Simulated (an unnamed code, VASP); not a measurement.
## TaS2 in VASP and in the unnamed code

```
S Ta
1.0
     3.31214    0.00000    0.00000
    -1.65607    2.86840    0.00000
     0.00000    0.00000   32.26624
S Ta
2 1
Direct
  0.00000 0.00000 0.45142
  0.00000 0.00000 0.54852
  0.66667 0.33333 0.49997
```

Alike in both runs: functional PBE; dispersion D3(BJ); k mesh 15 × 15 × 1; occupations gaussian, width 0.1 eV; no spin polarisation.

The unnamed code relaxed the structure, and its values are those at the end. VASP's run is a single point on that final structure, the one shown.

|  | VASP | unnamed code |
| --- | --- | --- |
| version | VASP 6.6.1 | unnamed code |
| potentials or method | VASP PAW PBE potentials, release 64 (S, Ta_pv) | scalar-relativistic, plane waves, PAW |
| plane-wave cutoff (eV) | 520 | 420 |
| valence electrons in the cell | 23 | 25 |

```csv
,VASP,unnamed code,unnamed code less VASP
gap on the k mesh at the Fermi level (eV),none,none,-
rms of the force components (eV/Å),0.003,0.001,-0.0026
"work function, face that differs most (eV)",5.89,5.91,+0.021
```

A gap of «none» marks a metal or a gap that the smearing closes. The two sets of potentials don't hold the same shells in valence. The unnamed code warned: «xc_potential_rough_in_thin_density».

The runs have no spin-orbit coupling, so splittings on Ta are missing.
